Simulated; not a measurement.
# MgTe (Fm-3m): further runs

One crystal, MgTe, is run at these levels: PBE; tasks: electric field gradients, Wannier functions.

Program: an electronic-structure code. These are calculated values, not measurements. Logs are shortened: lines on timing, memory, paths and dates and some standing lists are left out, and cuts for length are marked.

### Step 1. Starting point

Symmetry: Fm-3m, No. 225, cubic system. The conventional cell has a = 5.945 Å, b = 5.945 Å, c = 5.945 Å, α = 90.00°, β = 90.00°, γ = 90.00°. Around Te (site symmetry m-3m) lie 6 Mg at 2.97 Å. Mg (site symmetry m-3m) is surrounded by 6 Te at 2.97 Å.

The cell comes from a database or a generator and needn't be the stable form of this composition.

### Step 2. Electric field gradients, PBE

The input, input.yaml:

```yaml
crystal:
  lattice:
    - [0.0, 2.97239522, 2.97239522]
    - [2.97239522, 0.0, 2.97239522]
    - [2.97239522, 2.97239522, 0.0]
  atoms:
    - { symbol: Te, position: [0.5, 0.5, 0.5] }
    - { symbol: Mg, position: [0.0, 0.0, 0.0] }
kpoints:
  mp_grid: { grid: [8, 8, 8] }
scf:
  occupations: { method: fermi_dirac, width: 0.05 }
hamiltonian:
  xc: pbe
  pseudopotentials: { kind: all_electron, datasets: crystal }
output:
  forces: true
  stress: true
  eigenvalues: true
  efg: {}
```

Potentials or basis: all-electron PAW datasets made for the crystal.

Started as:

```
$ dft run input.yaml --threads 1 --pin off --max-ram 3072MiB --backend cpu --events-out ev --progress --plain --runs-dir out
```

Log:

```text
Warning: RAYON_NUM_THREADS=1 ignored (pool sized by the plan → 1); use --threads N
hamiltonian.pseudopotentials.datasets: crystal makes datasets for this crystal and solves the spheres of its atoms anew in each pass: cutoff 240.0 eV, the density's 960.0 eV; for an error of 0.50 meV an atom under PBE, 1.0 meV for the cell; an energy difference from a run of another recipe may be off by several times the error for the cell, under r2SCAN by more, where some 0.1 meV an atom stays at smaller errors; Mg in spheres of 1.376 Å, 10 of its electrons in bands; Te in spheres of 1.376 Å, 16 of its electrons in bands
Te: output.efg is read without spin–orbit coupling, which moves field gradients at and beside such atoms by some per cent and up to a factor of two; PAW files take it under magnetization.noncollinear and magnetization.spin_orbit
Engine: dft, x86_64-unknown-linux-gnu
Pseudopotentials: kind: all_electron
Pseudopotential: Te, paw, valence charge 16, recommended cutoff 240 eV (normal), crystal/all_electron/pbe/scalar/gaussian/Te, Koelling and Harmon's equation, gaussian nucleus
Pseudopotential: Mg, paw, valence charge 10, recommended cutoff 240 eV (normal), crystal/all_electron/pbe/scalar/gaussian/Mg, Koelling and Harmon's equation, gaussian nucleus
Functional definition: PBE
  parameter kappa = 0.804
  parameter beta = 0.06672455060314922
  exchange = pbe_x(kappa = kappa, mu = beta*pi^2/3)
  correlation = pbe_c(beta = beta)
Crystal: 2 atoms, lattice volume = 52.523 Å³
Basis set: ecut = 240 eV, 459 PW (Γ), exchange–correlation on 48×48×48 points (8 copies of the dense FFT grid, shifted against one another)
Bands: 17, of which v1, the nominal top of the filled ones, is band 13 counted from 1 (12 counted from 0)
Symmetry: 48 space group operations
Space group: Fm-3m (ITA 225), of the structure as read, at distance tolerance 3.7e-5 Å
k-points: 29 of 512
Non-local potential: Te, projectors of the file, l = 0: 1, l = 1: 1, l = 2: 2
Non-local potential: Mg, projectors of the file, l = 0: 3, l = 1: 3
PAW form: soft (Blöchl's): semilocal exchange-correlation on the pseudo side does not see the compensation charge
PAW one-centre angular grid: Te, 590 points (default); XC on its mesh's 1857 points in the sphere
PAW one-centre angular grid: Mg, 110 points (default); XC on its mesh's 2015 points in the sphere
Initial density: superposition of atomic densities (neutral atoms: chi_scale 0, normalization atom)
Initial wavefunctions: pseudopotential atomic-orbital guess
Functional: x = pbe(κ = 0.804, μ = 0.2195149727645171), c = pbe(β = 0.06672455060314922)
iter 1 solved again at ethr=2.46e-3 eV; its pass at ethr=1.00e-1 eV (dr2=6.38e-1 eV) is discarded
SCF iter   1: F=—  HF=-190337.556149 eV  |F-HF|=—  |Δ(HF+E_count)|=         —  Δρ=2.49e-2  dr2=6.19e-1  ethr=2.46e-3  ⟨swp⟩=3.3  Hψ=2767  notcnv=0
preconditioner: auto → none  [insulator: Δε(μ)=1.028 eV  Ē_g=9.806 eV  σ=0.050 eV  W_gap=1.00  n_scr=14 (ndim 8)  ℏωp=14.5 eV  f_vac=0.000  D(μ)=0.00/eV (n_scr^D=0)  ε∞_Penn≈3.2]
iter 2 solved again at ethr=1.48e-4 eV; its pass at ethr=2.38e-3 eV (dr2=3.86e-2 eV) is discarded
SCF iter   2: F=—  HF=-190337.377448 eV  |F-HF|=—  |Δ(HF+E_count)|=   1.79e-1  Δρ=8.90e-3  dr2=3.93e-2  ethr=1.48e-4  ⟨swp⟩=3.2  Hψ=2466  notcnv=0  defer=4
SCF iter   3: F=—  HF=-190337.381196 eV  |F-HF|=—  |Δ(HF+E_count)|=   3.75e-3  Δρ=3.32e-3  dr2=5.16e-3  ethr=1.48e-4  ⟨swp⟩=2.4  Hψ=995  notcnv=0  defer=4
SCF iter   4: F=—  HF=-190337.383314 eV  |F-HF|=—  |Δ(HF+E_count)|=   2.12e-3  Δρ=4.69e-4  dr2=7.89e-5  ethr=1.98e-5  ⟨swp⟩=3.1  Hψ=1041  notcnv=0
SCF iter   5: F=—  HF=-190337.384599 eV  |F-HF|=—  |Δ(HF+E_count)|=   1.28e-3  Δρ=8.22e-5  dr2=2.94e-6  ethr=3.04e-7  ⟨swp⟩=3.0  Hψ=1332  notcnv=0
SCF iter   6: F=—  HF=-190337.384602 eV  |F-HF|=—  |Δ(HF+E_count)|=   3.06e-6  Δρ=3.15e-5  dr2=4.73e-7  ethr=1.13e-8  ⟨swp⟩=3.0  Hψ=1190  notcnv=0
SCF iter   7: F=—  HF=-190337.384602 eV  |F-HF|=—  |Δ(HF+E_count)|=   3.54e-7  Δρ=4.93e-6  dr2=1.10e-8  ethr=1.82e-9  ⟨swp⟩=3.0  Hψ=1103  notcnv=0
SCF iter   8: F=-190337.384602 eV  HF=-190337.384602 eV  |F-HF|=6.40e-10  |Δ(HF+E_count)|=   6.76e-8  Δρ=1.34e-6  dr2=1.42e-9  ethr=4.25e-11  ⟨swp⟩=3.0  Hψ=1251  notcnv=0
SCF 1 converged in 8 iterations: F = -190337.384603 eV  dr2 = 1.42e-9
  Residual-converged pass: ⟨swp⟩=3.5  Hψ=815  notcnv=0  max |occ|·‖R‖ = 5.2e-6 eV (tolerance 5.3e-6 eV)  dr2=1.74e-9  dr2_onsite=1.90e-9  max |Δocc| = 1.8e-11
SCF converged after 8 iterations
Free energy (F): -190337.384603 eV
Harris-Foulkes:  -190337.384603 eV  (|F-HF|=6.40e-10)
Internal energy: -190337.384449 eV  (E = F + TS)
E sigma→0 (E₀):  -190337.384526 eV
Entropy (-TS):   -0.000154 eV (-0.077 meV/atom)
Past the cutoff: the bands carry plane waves up to 1.75 times it, of which those up to 1.5 times it add -0.000175 eV an atom, each by itself; the spheres take 0.000353 eV an atom off the energy for waves past 1.75 times it
By the cutoff:   a pressure is off by up to 0.007 GPa (1.2 times the spheres' own share and the shells' term, over an atom's volume, and 0.004 GPa: a bound that held against runs at twice the plane waves)
Past the cutoffs: a stress includes 0.0010 GPa for waves and charges beyond them, in addition to the slope of what the spheres take
In the spheres:  the bands' charges fall short by 1.4e-6 e at most (sound up to 1e-3)
Fermi energy:    9.141251 eV
--- Per-component energies (eV) ---
  E_band       = -569.571467
  E_kinetic    = 129.655684
  E_local      = -1961.597584  (includes V_loc(G=0)·N_el)
  E_nonlocal   = -941.929337
  E_hartree    = 941.441237
  E_xc         = -92.459316
  E_vxc        = -118.372070  (∫ρ·V_xc dr)
  E_paw        = -193199.339934  (= ΣΔE_a)
  E_vpaw       = -6746.181892  (= ΣTr[D̂ρ^β])
  E_ewald      = -2399.127781
  E_smearing   = -0.000154  (= −TS)
  E_closure    = 7185.972582  (closes the sum)
  Σ components = -190337.384603   (vs F -190337.384603, Δ=0.00e0)
  The terms above E_closure are by the made datasets' own strengths, without shells solved beside the bands.
--- Forces (eV/Å), atoms counted from 1 ---
  atom   1  Te     0.00000000    -0.00000000    -0.00000000
  atom   2  Mg    -0.00000000     0.00000000     0.00000000
  max |Σ_I F_I| component: 1.34e-29 eV/Å
--- Stress (GPa, compression-positive) ---
        0.730712      -0.000000      -0.000000
        0.000000       0.730712      -0.000000
        0.000000       0.000000       0.730712
  P = ⅓ Tr σ = 0.7307 GPa (7.307 kbar)
--- PAW observables at the nuclei: V_zz in 10²¹ V/m², potentials from the cell's mean, atoms counted from 1 ---
  atom   1  Te V_zz =    -0.000000   η = 0.0000   by run symmetry: forbidden
            electrostatic potential = -8646.837652 V   contact ρ = 1468548.727186 e/Å³
  atom   2  Mg V_zz =    -0.000000   η = 0.0000   by run symmetry: forbidden
            electrostatic potential = -1101.762520 V   contact ρ = 7801.922321 e/Å³
--- Band table (eV; the first three rows and the last of 29) ---
  k-point 0: bands = ["-67.2185", "-33.9723", "-33.9723", "-33.9723", "-26.8406", "-26.8406", "-26.8294", "-26.8294", "-26.8294", "-2.5480", "8.8775", "8.8775", "8.8775", "11.0745", "14.9101"]
  k-point 1: bands = ["-67.2185", "-33.9725", "-33.9724", "-33.9724", "-26.8405", "-26.8405", "-26.8293", "-26.8292", "-26.8292", "-2.4187", "7.6652", "8.7869", "8.7869", "11.9606", "14.7327"]
  k-point 2: bands = ["-67.2185", "-33.9728", "-33.9725", "-33.9725", "-26.8404", "-26.8404", "-26.8290", "-26.8287", "-26.8287", "-2.0665", "5.9274", "8.5938", "8.5938", "12.3292", "14.2730"]
  k-point 28: bands = ["-67.2185", "-33.9730", "-33.9730", "-33.9728", "-26.8410", "-26.8396", "-26.8284", "-26.8284", "-26.8265", "-1.0347", "5.6556", "5.6556", "6.1408", "12.1439", "14.1763"]
```

Run time: 6.1 s. Hardware: 1 thread of Intel Xeon Platinum 8259CL at 2.50GHz (Skylake/Cascade Lake), shared host; peak memory 0.46 GiB.

Results:

```yaml
Free_energy: -190337.3846 eV
Pressure: 0.7 GPa
Band_gap_on_the_k_mesh: 0.45 eV, indirect (least direct gap 2.20 eV)
```

Caveat: spin-orbit coupling is left out, which moves the levels of the heavy elements. A k mesh can miss the band edges.

### Step 3. Wannier functions, PBE

Changes to input.yaml since step 2:

```diff
@@ -11,3 +11,3 @@
 scf:
-  occupations: { method: fermi_dirac, width: 0.05 }
+  occupations: { method: fixed }
 hamiltonian:
@@ -18,3 +18,5 @@
   stress: true
-  eigenvalues: true
-  efg: {}
+  wannier:
+    minimise: true
+    kmesh: [6, 6, 6]
+    projections: [{ species: Te, l: p }]
```

The input, wannier.win:

```
! dft wannier90 interface
! projections by site (counted from 0) and shell: 0 5P
! states of the run's bands (counted from 1): 11-13
! their least projectability: 0.7948
num_bands = 3
num_wann  = 3
num_iter  = 2000
guiding_centres = true

begin unit_cell_cart
Ang
                      0.0               2.97239522               2.97239522
               2.97239522                      0.0               2.97239522
               2.97239522               2.97239522                      0.0
end unit_cell_cart

begin atoms_frac
Te                       0.5                      0.5                      0.5
Mg                       0.0                      0.0                      0.0
end atoms_frac

mp_grid = 6 6 6

begin kpoints
                      0.0                      0.0                      0.0
                      0.0                      0.0      0.16666666666666666
                      0.0                      0.0       0.3333333333333333
                      0.0                      0.0                      0.5
                      0.0                      0.0       0.6666666666666666
                      0.0                      0.0       0.8333333333333334
[... 208 lines left out ...]
       0.8333333333333334       0.8333333333333334       0.6666666666666666
       0.8333333333333334       0.8333333333333334       0.8333333333333334
end kpoints

! the run's levels, as it left them, place the level below, alone or with this mesh's (scf_levels_not_solved_further: solved_sites)
fermi_energy = 9.104105503213088

begin projections
f=0.5,0.5,0.5: p
end projections
```

Potentials or basis: all-electron PAW datasets made for the crystal.

Started as:

```
$ dft run input.yaml --threads 1 --pin off --max-ram 3072MiB --backend cpu --events-out ev --progress --plain --runs-dir out
```

Log:

```text
Warning: RAYON_NUM_THREADS=1 ignored (pool sized by the plan → 1); use --threads N
hamiltonian.pseudopotentials.datasets: crystal makes datasets for this crystal and solves the spheres of its atoms anew in each pass: cutoff 270.0 eV, the density's 1080.0 eV; for an error of 0.50 meV an atom under PBE, 1.0 meV for the cell; an energy difference from a run of another recipe may be off by several times the error for the cell, under r2SCAN by more, where some 0.1 meV an atom stays at smaller errors; in a run that uses the all-electron wave functions in the spheres, carries its plane waves along with the cell (elastic.basis: deformed) or is on a recipe of such a run or, without exact exchange, of a hybrid, they include no finite-basis correction of the energy (for plane waves above the cutoff): energies differ from those of runs with it by up to 1.1 meV an atom at a dataset_error of 0.2 meV (4 under r2SCAN), and by more at a larger error or with an open f shell (one dataset_recipe, of a run without it, keeps both alike, but for a hybrid, which always has it); Mg in spheres of 1.376 Å, 10 of its electrons in bands; Te in spheres of 1.376 Å, 16 of its electrons in bands
[... 2 set-up lines as earlier in the session ...]
Pseudopotential: Te, paw, valence charge 16, recommended cutoff 270 eV (normal), crystal/all_electron/pbe/scalar/gaussian/Te, Koelling and Harmon's equation, gaussian nucleus
Pseudopotential: Mg, paw, valence charge 10, recommended cutoff 270 eV (normal), crystal/all_electron/pbe/scalar/gaussian/Mg, Koelling and Harmon's equation, gaussian nucleus
[... 5 set-up lines as earlier in the session ...]
davidson cushion auto → on  (no smearing: the cushion is to keep the highest requested band from converging to the state above it; pin scf.eigensolver.cushion to override)
Crystal: 2 atoms, lattice volume = 52.523 Å³
Basis set: ecut = 270 eV, 531 PW (Γ), exchange–correlation on 48×48×48 points (8 copies of the dense FFT grid, shifted against one another)
[... 41 lines left out ...]
  E_hartree    = 941.442291
  E_xc         = -92.458565
  E_vxc        = -118.371146  (∫ρ·V_xc dr)
  E_paw        = -193199.393279  (= ΣΔE_a)
  E_vpaw       = -6746.224416  (= ΣTr[D̂ρ^β])
  E_ewald      = -2399.127781
  E_smearing   = -0.000000  (= −TS)
  E_closure    = 7186.034324  (closes the sum)
  Σ components = -190337.383565   (vs F -190337.383565, Δ=0.00e0)
  The terms above E_closure are by the made datasets' own strengths, without shells solved beside the bands.
--- Forces (eV/Å), atoms counted from 1 ---
  atom   1  Te     0.00000000    -0.00000000    -0.00000000
  atom   2  Mg    -0.00000000    -0.00000000    -0.00000000
  max |Σ_I F_I| component: 1.35e-29 eV/Å
--- Stress (GPa, compression-positive) ---
        0.729251       0.000000       0.000000
        0.000000       0.729251       0.000000
        0.000000       0.000000       0.729251
  P = ⅓ Tr σ = 0.7293 GPa (7.293 kbar)
--- Band table (eV; the first three rows and the last of 29) ---
  k-point 0: bands = ["-67.2188", "-33.9726", "-33.9726", "-33.9726", "-26.8390", "-26.8390", "-26.8278", "-26.8278", "-26.8278", "-2.5478", "8.8777", "8.8777", "8.8777", "11.0745", "14.9101"]
  k-point 1: bands = ["-67.2188", "-33.9727", "-33.9726", "-33.9726", "-26.8389", "-26.8389", "-26.8277", "-26.8276", "-26.8276", "-2.4185", "7.6653", "8.7871", "8.7871", "11.9606", "14.7328"]
  k-point 2: bands = ["-67.2188", "-33.9731", "-33.9727", "-33.9727", "-26.8387", "-26.8387", "-26.8274", "-26.8270", "-26.8270", "-2.0663", "5.9274", "8.5939", "8.5939", "12.3292", "14.2730"]
  k-point 28: bands = ["-67.2187", "-33.9732", "-33.9732", "-33.9731", "-26.8394", "-26.8380", "-26.8268", "-26.8268", "-26.8249", "-1.0345", "5.6557", "5.6557", "6.1409", "12.1439", "14.1763"]
Wannier search: line search 1 of at most 10000: gauge-dependent spread (as the search counts it) 0.2553935 Å², largest recent change 1.0e-3 Å² and fall left 8.2e-8 Å² against conv_tol 1.0e-10 Å², 0 stops escaped
```

wannier.spreads.toml:

```text
omega_i_ang2 = 9.251914621079564
omega_d_ang2 = 0.000000000000000000000000011626903297631918
omega_od_ang2 = 0.16612684439579384
omega_total_ang2 = 9.418041465475358
least_projectability = 0.7948176360584267
b_vectors_match_mmn = true
n_iter = 27
converged = true
rejected_fitted_steps = 0

[[wannier]]
r = [2.9723952200000165, 2.972395220000019, 2.9723952200000174]
spread = 3.139347145675586

[[wannier]]
r = [2.972395220000021, 2.9723952200000157, 2.972395220000017]
spread = 3.1393471586865616

[[wannier]]
r = [2.9723952200000197, 2.9723952200000126, 2.972395220000019]
spread = 3.139347161112049

[[curvature_check]]
after_line_search = 7
omega_tilde_before_ang2 = 0.25539338495601743
krylov_steps = 10
lowest_ritz_value_ang2 = -0.2021636237935155
residual_ang2 = 2.5306956388685263e-12
settled = true
first_negative_step = 2
curvature_along_ang2 = -0.20216362379351555
angle_rad = 0.8641176502253726
omega_tilde_after_ang2 = 0.20517970660329293
outcome = "escaped"

[[curvature_check]]
after_line_search = 27
omega_tilde_before_ang2 = 0.16612684439579384
krylov_steps = 18
lowest_ritz_value_ang2 = 0.044584098805054054
residual_ang2 = 6.034894650351362e-10
settled = true
outcome = "no-negative-curvature"
```

It took 53 s on 1 thread of Intel Xeon Platinum 8259CL at 2.50GHz (Skylake/Cascade Lake), shared host; peak memory 0.64 GiB.

Results:

```yaml
Free_energy: -190337.3836 eV
Pressure: 0.7 GPa
Band_gap_on_the_k_mesh: 0.45 eV, indirect (least direct gap 2.20 eV)
Total_Wannier_spread: 9.42 Å² over 3 functions
```

Wannier centres (Å) and spreads (Å²):
```
function      x      y      z  spread
       1  2.972  2.972  2.972   3.139
       2  2.972  2.972  2.972   3.139
       3  2.972  2.972  2.972   3.139
```

Caveat: spin-orbit coupling is left out, which moves the levels of the heavy elements.
